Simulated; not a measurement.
# SbPd: a hydrostatic pressure series

One table from this session's results is given with a row withheld; the runs are named, their logs left out.

The COD entry's cell or inner coordinates are ideal or old and differ from later refinements, so a difference from it is no clean test against experiment.

Method: DFT PBEsol, scalar-relativistic, plane waves, PAW.

1 further run of the same task is left out (set aside as unsound or not needed).

### The structure to begin with

Symmetry: P6_3/mmc, No. 194, hexagonal system. The conventional cell has a = 4.088 Å, b = 4.088 Å, c = 5.571 Å, α = 90.00°, β = 90.00°, γ = 120.00°. Sb (site symmetry -6m2) is surrounded by 6 Pd at 2.74 Å. Around Pd (site symmetry -3m) lie 6 Sb at 2.74 Å and 2 Pd at 2.79 Å.

Structure file:

```xyz
4
Lattice="4.0879 0.0000 0.0000 -2.0439 3.5402 0.0000 0.0000 0.0000 5.5713" Properties=species:S:1:pos:R:3 pbc="T T T"
Sb    0.0000    2.3601    1.3928
Sb    2.0439    1.1801    4.1785
Pd    0.0000    0.0000    0.0000
Pd    0.0000    0.0000    2.7857
```

It is the result of an earlier relaxation at this level (volume 20.16 Å³/atom; gap on the mesh: none (metal)).

The first run:

input.yaml

```yaml
crystal:
  lattice:
    - [4.1142673988, 0.0, 0.0]
    - [-2.0571336994, 3.5630600853, 0.0]
    - [0.0, 0.0, 5.6072904201]
  atoms:
    - { symbol: Sb, position: [0.3333333333, 0.6666666667, 0.25] }
    - { symbol: Sb, position: [0.6666666667, 0.3333333333, 0.75] }
    - { symbol: Pd, position: [0.0, 0.0, 0.0] }
    - { symbol: Pd, position: [0.0, 0.0, 0.5] }
basis:
  ecutwfc: 420
kpoints:
  mp_grid: { grid: [12, 12, 8] }
hamiltonian:
  xc: pbesol
scf:
  occupations: { method: gaussian, width: 0.1 }
output:
  forces: true
  stress: true
  eigenvalues: true
relax:
  adjacent_minimum: "off"
  f_tol: 0.008
  max_steps: 50
  cell: { stress_tol: 0.08, p_target: -2.0 }
```

On the command line:

```console
> dft run input.yaml --threads 1 --pin off --max-ram 2560MiB --backend cpu --events-out ev --progress --plain --runs-dir out
```

Steps of the session up to this table: Target pressure -2 GPa; Target pressure 2 GPa; Relaxing at 5 GPa; Target pressure 10 GPa; 20 GPa; Target pressure 40 GPa.

One table of the session follows, with a row left open; its other results are not shown here.

Lengths are those of the vectors of the cell that was run:

| P (GPa) | V (Å³/atom) | a (Å) | b (Å) | c (Å) | ΔH (eV/atom) |
| --- | --- | --- | --- | --- | --- |
| -2 | 20.51 | 4.111 | 4.111 | 5.604 | -0.254 |
| 0 | 20.16 | 4.088 | 4.088 | 5.571 | 0.000 |
| 2 | 19.84 | 4.066 | 4.066 | 5.543 | 0.250 |
| 5 | ? | ? | ? | ? | ? |
| 10 | 18.82 | 3.994 | 3.994 | 5.448 | 1.213 |
| 20 | 17.87 | 3.924 | 3.924 | 5.360 | 2.357 |
| 40 | 16.54 | 3.819 | 3.819 | 5.236 | 4.498 |

**Question.** Estimate the row for P (GPa) = 5.

Worked estimate for «V (Å³/atom)». A straight line through the neighbours (2, 19.84) and (10, 18.82) gives 19.84 + (18.82 − 19.84) × (5 − 2) / (10 − 2) = 19.46; a parabola fitted to 4 rows on both sides gives 19.43.

The run gave: V (Å³/atom): 19.42; a (Å): 4.037; b (Å): 4.037; c (Å): 5.504; ΔH (eV/atom): 0.617. In «V (Å³/atom)» the line misses by +0.04 and the parabola by +0.01.

ΔH is E + PV over the energy at zero pressure; a, b and c are the vectors of the computed cell. 

Caveats from the session: Other structures may take over in this range; these runs cannot find them.

Cost: 7 timed runs behind this (inputs of 4 atoms) took 55 to 92 s of wall time each (median 66 s), on one thread of Arm Neoverse V1. For example: PBEsol cell relaxation, 92 s. The hosts were shared with other jobs. The program was a development build.
